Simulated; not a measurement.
# EuMg2Sb2 (P-3m1): relaxation of cell and atoms with r2SCAN

Aim: the relaxation of cell and atoms of EuMg2Sb2 with r2SCAN.

Everything below comes from runs of the program. Logs are shortened: lines on timing, memory, paths and dates and some standing lists are left out, and cuts for length are marked.

## 1. The crystal as given

It takes space group P-3m1 (No. 164, trigonal). The conventional cell has a = 4.695 Å, b = 4.695 Å, c = 7.724 Å, α = 90.00°, β = 90.00°, γ = 120.00°. Eu (site symmetry -3m) has 6 Sb at 3.34 Å as nearest neighbours. Sb (site symmetry 3m) has 4 Mg at 2.86 to 2.92 Å as nearest neighbours. Mg (site symmetry 3m) is surrounded by 4 Sb at 2.86 to 2.92 Å.

## 2. Relaxation of cell and atoms, r2SCAN, collinear spin, ferromagnetic start

The input, input.yaml:

```yaml
crystal:
  lattice:
    - [4.695, 0.0, 0.0]
    - [-2.3475, 4.0659892708, 0.0]
    - [0.0, 0.0, 7.724]
  atoms:
    - { symbol: Eu, position: [0.0, 0.0, 0.0], spin: 7.0 }
    - { symbol: Sb, position: [0.3333333333, 0.6666666667, 0.2529] }
    - { symbol: Sb, position: [0.6666666667, 0.3333333333, 0.7471] }
    - { symbol: Mg, position: [0.6666666667, 0.3333333333, 0.3692] }
    - { symbol: Mg, position: [0.3333333333, 0.6666666667, 0.6308] }
hamiltonian:
  xc: r2scan
  pseudopotentials: { kind: paw }
magnetization:
  spin_polarized: true
kpoints:
  mp_grid: { grid: [7, 7, 4] }
scf:
  occupations: { method: fermi_dirac, width: 0.05 }
output:
  forces: true
  stress: true
  eigenvalues: true
relax:
  f_tol: 0.01
  max_steps: 40
  cell: { stress_tol: 0.05 }
```

Potentials or basis: built-in PAW.

Started as:

```sh
dft run input.yaml --threads 2 --pin off --max-ram 5632MiB --backend cpu --events-out ev --progress --plain --runs-dir out
```

What it wrote:

```text
Warning: RAYON_NUM_THREADS=2 ignored (pool sized by the plan → 2); use --threads N
Engine: dft, aarch64-unknown-linux-gnu
Pseudopotentials: kind: paw
Pseudopotential: Eu, paw, valence charge 17, recommended cutoff 500 eV (meta_gga), Eu.paw
Pseudopotential: Sb, paw, valence charge 15, recommended cutoff 500 eV (meta_gga), Sb.paw
Pseudopotential: Mg, paw, valence charge 10, recommended cutoff 500 eV (meta_gga), Mg.paw
Functional definition: r2SCAN
  parameter k0 = 0.174
  parameter k1 = 0.065
  parameter a1 = 4.9479
  exchange = r2scan_x(k0 = k0, k1 = k1, a1 = a1)
  correlation = r2scan_c
Crystal: 5 atoms, lattice volume = 147.450 Å³
Basis set: ecut = 500 eV, 3791 PW (Γ), exchange–correlation on 144×144×240 points (64 copies of the dense FFT grid, shifted against one another)
Bands: 45, of which v1, the nominal top of the filled ones, is band 34 counted from 1 (33 counted from 0)
Symmetry: 12 space group operations
Space group: P-3m1 (ITA 164), of the structure as read, at distance tolerance 5.3e-5 Å
Magnetic group: BNS 164.85 (UNI 1315), of the structure as read, at distance tolerance 5.3e-5 Å
k-points: 28 of 196
Non-local potential: Eu, projectors of the file, l = 0: 3, l = 1: 2, l = 2: 2, l = 3: 3
Non-local potential: Sb, projectors of the file, l = 0: 2, l = 1: 2, l = 2: 2, l = 3: 2
Non-local potential: Mg, projectors of the file, l = 0: 3, l = 1: 2, l = 2: 1
PAW form: soft (Blöchl's): semilocal exchange-correlation on the pseudo side does not see the compensation charge
PAW frozen core: Eu, regenerated for the run's functional (the file was generated under x = pbe(κ = 0.804, μ = 0.2195149727645171), c = pbe(β = 0.06672455060314922))
PAW frozen core: Sb, regenerated for the run's functional (the file was generated under x = pbe(κ = 0.804, μ = 0.2195149727645171), c = pbe(β = 0.06672455060314922))
PAW frozen core: Mg, regenerated for the run's functional (the file was generated under x = pbe(κ = 0.804, μ = 0.2195149727645171), c = pbe(β = 0.06672455060314922))
PAW one-centre angular grid: Eu, 2702 points (default); XC on 160 Gauss nodes
PAW one-centre angular grid: Sb, 590 points (default); XC on 160 Gauss nodes
PAW one-centre angular grid: Mg, 302 points (default); XC on 224 Gauss nodes
Initial density: superposition of atomic densities (chi_scale 0.1, normalization cell)
Starting moments: Σ|m| = 7 μB on 1 of 5 sites
Initial wavefunctions: pseudopotential atomic-orbital guess
Functional: x = r2scan, c = r2scan; τ floored in thin density (d = 2e-4 eV/Å³)
SCF iter   1: F=—  HF=-25634.421336 eV  |F-HF|=—  |Δ(HF+E_count)|=         —  Δρ=3.31e-2 (↑3.31e-2 ↓1.69e-2)  dr2=2.54e0  dr2_τ=4.08e-3  dr2_m=5.98e-1  M=6.975 μB ∫|m|=7.167 μB  β_m=1.00  ethr=3.10e-3  ⟨swp⟩=7.4  Hψ=9821  notcnv=0  defer=2
Mixer restart at iter 1: flushing history
preconditioner: auto → Kerker (q_TF=auto, 2.392 Å⁻¹)  [metal: Δε(μ)=0.017 eV  Ē_g=7.192 eV  σ=0.050 eV  W_gap=0.09  n_scr=34 (ndim 8)  ℏωp=14.7 eV  f_vac=0.007  D(μ)=4.73/eV (n_scr^D=34)]
spin=Collinear: Kerker preconditioning applied to the charge; magnetization (m = ρ↑ − ρ↓) channel mixes plain (no charge-response kernel on spin).
[... 44 lines left out ...]
SCF iter   3: F=—  HF=-25635.878504 eV  |F-HF|=—  |Δ(HF+E_count)|=   1.57e-8  Δρ=1.82e-6 (↑1.82e-6 ↓1.80e-6)  dr2=2.13e-8  dr2_τ=1.89e-10  dr2_m=1.20e-11  M=7.000 μB ∫|m|=7.220 μB  β_m=1.00  ethr=4.88e-11  ⟨swp⟩=1.0  Hψ=2521  notcnv=0  κ⁻¹=4.2e-2(r=2)
SCF iter   4: F=—  HF=-25635.878504 eV  |F-HF|=—  |Δ(HF+E_count)|=   1.72e-8  Δρ=6.74e-7 (↑6.12e-7 ↓6.74e-7)  dr2=3.65e-9  dr2_τ=2.16e-11  dr2_m=5.40e-11  M=7.000 μB ∫|m|=7.220 μB  β_m=1.00  ethr=3.18e-11  ⟨swp⟩=2.0  Hψ=3073  notcnv=0  κ⁻¹=1.1e-2(r=3)
SCF iter   5: F=—  HF=-25635.878504 eV  |F-HF|=—  |Δ(HF+E_count)|=   2.57e-9  Δρ=4.01e-7 (↑4.01e-7 ↓3.85e-7)  dr2=7.46e-10  dr2_τ=1.88e-11  dr2_m=1.72e-11  M=7.000 μB ∫|m|=7.220 μB  β_m=1.00  ethr=5.45e-12  ⟨swp⟩=2.0  Hψ=3605  notcnv=0  κ⁻¹=1.9e-3(r=4)
SCF iter   6: F=—  HF=-25635.878504 eV  |F-HF|=—  |Δ(HF+E_count)|=  3.78e-10  Δρ=2.13e-7 (↑1.90e-7 ↓2.13e-7)  dr2=2.21e-10  dr2_τ=6.03e-12  dr2_m=4.20e-12  M=7.000 μB ∫|m|=7.220 μB  β_m=1.00  ethr=1.11e-12  ⟨swp⟩=2.0  Hψ=3493  notcnv=0  κ⁻¹=7.2e-4(r=5)
SCF iter   7: F=-25635.878504 eV  HF=-25635.878504 eV  |F-HF|=1.09e-11  |Δ(HF+E_count)|=  1.13e-10  Δρ=8.98e-8 (↑8.63e-8 ↓8.98e-8)  dr2=3.17e-11  dr2_τ=6.30e-13  dr2_m=4.02e-12  M=7.000 μB ∫|m|=7.220 μB  ethr=1.00e-12  ⟨swp⟩=4.7  Hψ=10462  notcnv=0
SCF 3 converged in 7 iterations: F = -25635.878504 eV  dr2 = 3.17e-11
relax step   3: F+E_penalty+E_count = -25635.87850430 eV  Δ(F+E_penalty+E_count) = -3.838e-5 eV  max|allowed force component| = 3.163e-3 eV/Å  Δτ_max = 0.0000 Å  P = -0.020 GPa  Ω = 147.657 Å³  stress off target by 3.03e-2 GPa  SCF on the basis re-selected at this cell (its energy is not comparable with the rows above)  (7 SCF iters)
basis re-selected at this cell: Δ(F+E_penalty+E_count) = -3.838e-5 eV, ΔP = +0.000 GPa vs the last step (what re-selecting the basis moved, of the pressure what is left beyond the Pulay correction that the steps carried, after the strain that the cell walked since its last selection, with what the two solves' SCF thresholds leave and, on support functions, any second-order correction that the steps lacked; it is no measure of the basis error at this ecutwfc). This SCF's stress stands 3.03e-2 GPa from its target on what of the cell is left free (relax.cell.stress_tol is 5.00e-2 GPa) and its largest allowed force component is 3.16e-3 eV/Å (relax.f_tol is 1.00e-2 eV/Å): within both
SCF converged after 7 iterations
Stability not checked: this state was not tested for a lower state beside it, because the mixer in use, unlike msr1, does not test its closes by its own steps (another_mixer; see scf.mixing.algorithm and scf.lower_state_search)
Magnetization: 6.9999 μB (37.0000 up, 30.0000 down)
Absolute magnetization: 7.2221 μB (∫|ρ↑−ρ↓|, with the PAW one-centre terms)
Spin contamination: 0.0190 ħ² per cell (⟨S²⟩ above its minimum at these occupations)
Per-site moments (μB) at R_I (Å): [(6.920798629348406, 1.378517213518768), (-0.02692807644385273, 1.1805864250703684), (-0.026928076443853092, 1.1805864250703684), (-0.007195651501191228, 1.1805864250703684), (-0.007195651501191168, 1.1805864250703684)]
Free energy (F): -25635.878504 eV
Harris-Foulkes:  -25635.878504 eV  (|F-HF|=1.09e-11)
Internal energy: -25635.873128 eV  (E = F + TS)
E sigma→0 (E₀):  -25635.875816 eV
Entropy (-TS):   -0.005376 eV (-1.075 meV/atom)
Fermi energy:    8.583340 eV
--- Per-component energies (eV) ---
  E_band       = -1151.416243
  E_kinetic    = 914.701793
  E_local      = -8843.071835  (includes V_loc(G=0)·N_el)
  E_nonlocal   = 1398.310326
  E_hartree    = 3594.480518
  E_xc         = -479.504618
  E_vxc        = -508.558027  (∫ρ·V_xc dr)
  E_paw        = -16211.074140  (= ΣΔE_a)
  E_vpaw       = -1333.465559  (= ΣTr[D̂ρ^β])
  E_aug_tail   = -0.000004  (compensation charges beyond the density's cutoff)
  E_vtau       = 31.705930  (kinetic-family band-sum trace: ∫τ·v_τ [+ j·A + Jᵃ·Aᵃ] dr)
  E_ewald      = -6010.955570
  E_core_change = 1.240401  (= ΣΔE_core)
  E_smearing   = -0.005376  (= −TS)
  E_closure    = -0.000000  (closes the sum)
  Σ components = -25635.878504   (vs F -25635.878504, Δ=0.00e0)
--- Forces (eV/Å), atoms counted from 1 ---
  atom   1  Eu     0.00000000    -0.00000000     0.00000000
  atom   2  Sb     0.00000000     0.00000000    -0.00316299
  atom   3  Sb     0.00000000     0.00000000     0.00316299
  atom   4  Mg    -0.00000000     0.00000000    -0.00186095
  atom   5  Mg     0.00000000     0.00000000     0.00186095
  max |Σ_I F_I| component: 9.25e-18 eV/Å
--- Stress (GPa, compression-positive) ---
       -0.030290       0.000000      -0.000000
        0.000000      -0.030290       0.000000
       -0.000000       0.000000       0.001003
  P = ⅓ Tr σ = -0.0199 GPa (-0.199 kbar)
--- Band table (eV; the first three rows and the last of 56) ---
  k-point 0 ↑: bands = ["-71.2365", "-71.2358", "-36.3369", "-36.3361", "-36.3361", "-36.3329", "-36.3323", "-36.3323", "-34.3880", "-20.8132", "-20.8132", "-20.8132", "-20.8132", "-20.8017", "-20.8014", "-20.7886", "-20.7886", "-20.7878", "-20.7878", "-12.6370", "-12.5773", "-12.5773", "-2.2709", "-1.2181", "3.5557", "6.3493", "6.3493", "7.2993", "7.2993", "7.3659", "8.1730", "8.2035", "8.2035", "8.2500", "8.4647", "8.5036", "8.5036", "9.7723", "9.7824", "10.0612", "10.1989", "10.1989", "10.8411", "10.8411", "11.9510"]
  k-point 1 ↑: bands = ["-71.2365", "-71.2358", "-36.3369", "-36.3361", "-36.3361", "-36.3329", "-36.3323", "-36.3323", "-34.3880", "-20.8137", "-20.8137", "-20.8126", "-20.8126", "-20.8016", "-20.8014", "-20.7885", "-20.7885", "-20.7878", "-20.7878", "-12.6371", "-12.5773", "-12.5773", "-2.1553", "-1.4083", "3.9813", "6.4523", "6.4523", "6.5345", "7.1403", "7.1403", "8.1678", "8.2054", "8.2054", "8.2500", "8.2899", "8.4270", "8.4270", "9.5832", "10.1262", "10.1262", "10.2654", "10.9836", "11.2205", "11.2205", "12.3331"]
  k-point 2 ↑: bands = ["-71.2365", "-71.2358", "-36.3369", "-36.3361", "-36.3361", "-36.3329", "-36.3323", "-36.3323", "-34.3880", "-20.8140", "-20.8140", "-20.8123", "-20.8123", "-20.8016", "-20.8015", "-20.7885", "-20.7885", "-20.7879", "-20.7879", "-12.6372", "-12.5773", "-12.5773", "-1.9218", "-1.7110", "4.8271", "5.4005", "6.6495", "6.6495", "6.8859", "6.8859", "8.1683", "8.2072", "8.2072", "8.2500", "8.2574", "8.3728", "8.3728", "9.5210", "10.0379", "10.0379", "10.4562", "11.9822", "12.0118", "12.0118", "12.3579"]
  k-point 27 ↓: bands = ["-71.2375", "-71.2374", "-36.3390", "-36.3390", "-36.3387", "-36.3340", "-36.3339", "-36.3338", "-30.6644", "-20.8197", "-20.8193", "-20.8192", "-20.8176", "-20.8076", "-20.8076", "-20.7951", "-20.7949", "-20.7946", "-20.7946", "-9.9885", "-9.9589", "-9.9518", "-1.2231", "-1.0642", "4.0239", "4.0720", "5.1079", "5.4238", "6.2063", "6.4649", "10.1159", "10.1974", "11.4085", "11.8362", "12.2623", "12.8226", "12.9229", "13.1741", "13.9990", "14.0571", "14.4112", "14.5386", "14.5840", "14.5954", "14.6243"]
--- Relaxed structure (2 steps of the walk, 2 accepted, 1 SCFs on fresh bases) ---
  F+E_penalty+E_count = -25635.87850430 eV   max|allowed force component| = 3.163e-3 eV/Å   (the final SCF, on the basis selected at the relaxed cell)
  cell:  # Å, volume = 147.6569 Å³
    - [4.704186984757611, 5.477024671361112e-33, -3.2861341483271968e-19]
    - [-2.3520934923788057, 4.073945432952211, 1.6430670741635984e-19]
    - [-5.406198117482227e-19, 0.0, 7.704668906414295]
  atoms:
    - { symbol: Eu, position: [-6.479486218248762e-35, -7.894470513510447e-36, 5.795634610449096e-70] }
    - { symbol: Sb, position: [0.3333333333333333, 0.6666666666666666, 0.2527292549412579] }
    - { symbol: Sb, position: [0.6666666666666665, 0.3333333333333333, 0.7472707450587421] }
    - { symbol: Mg, position: [0.6666666666666665, 0.3333333333333333, 0.3698831259522285] }
    - { symbol: Mg, position: [0.3333333333333333, 0.6666666666666666, 0.6301168740477715] }
```

Run time: 2 min. Hardware: 2 threads of Arm Neoverse V1, shared host; peak memory 1 GiB.

Results:

| Property | Result |
| --- | --- |
| Free energy | -25635.8785 eV |
| Relaxed volume | 29.53 Å³/atom |
| Relaxed cell | a = 4.704 Å, b = 4.704 Å, c = 7.705 Å, α = 90.00°, β = 90.00°, γ = 120.00° |
| Space group after relaxing (to 0.05 Å) | P-3m1 (No. 164) |
| Energy gained by relaxing | 0.1 meV/atom |
| Ionic steps | 3 |
| Pressure after relaxing | 0.0 GPa |
| Largest force after relaxing | 0.003 eV/Å |
| Band gap on the k mesh | 0.12 eV, indirect (least direct gap 0.34 eV) |
| Net moment | 7.00 μB per cell |
| Absolute moment | 7.22 μB per cell |
| Site moments | Eu +6.92; Sb -0.03; Mg -0.01 μB |

Forces in eV/Å, atoms in the order of the input:
```
Eu   0.000  0.000  0.000
Sb   0.000  0.000 -0.003
Sb   0.000  0.000  0.003
Mg   0.000  0.000 -0.002
Mg   0.000  0.000  0.002
```

Step by step:
| step | energy change (eV) | largest force (eV/Å) | volume (Å³) |
| --- | --- | --- | --- |
| 1 | 0.0000 | 0.0325 | 147.45 |
| 2 | -0.0005 | 0.0032 | 147.66 |
| 3 | -0.0006 | 0.0032 | 147.66 |

Final structure:
```xyz
5
Lattice="4.7042 0.0000 0.0000 -2.3521 4.0739 0.0000 0.0000 0.0000 7.7047" Properties=species:S:1:pos:R:3 pbc="T T T"
Eu    0.0000    0.0000    0.0000
Sb    0.0000    2.7160    1.9472
Sb    2.3521    1.3580    5.7575
Mg    2.3521    1.3580    2.8498
Mg    0.0000    2.7160    4.8548
```

Caveat: the magnetic or orbital state may not be the lowest; odd divisions of the mesh miss points on the zone boundary, where band edges often lie, so the gap on the mesh can be too wide; the plane-wave basis is chosen anew once the cell has moved, so the energies of steps on either side of that aren't comparable; spin-orbit coupling is left out, which moves the levels of the heavy elements; a cell with one magnetic atom can't hold antiferromagnetic order, which such compounds often take; without U or exact exchange the f levels are misplaced, which can close gaps and shift moments and volumes; the PAW data sets come from PBE, with cores solved anew for the run's functional, which leaves a small shift of forces and pressure.

## 3. For comparison

An earlier run on the cell as given: functional PBE; potentials or basis built-in PAW; cutoff 420 eV (not typed: the program's choice for these potentials); k mesh 7 × 7 × 4; occupations fermi-dirac, width 0.05 eV; collinear spin, ferromagnetic start; starting moments [7.0, 0.0, 0.0, 0.0, 0.0] μB.

* Pressure: 0.4 GPa
* Largest force: 0.132 eV/Å
* Band gap on the k mesh: none (metal or under the smearing width)
* Net moment: 7.00 μB per cell
* Absolute moment: 7.18 μB per cell
* Site moments: Eu +6.86; Sb -0.02; Mg -0.00 μB
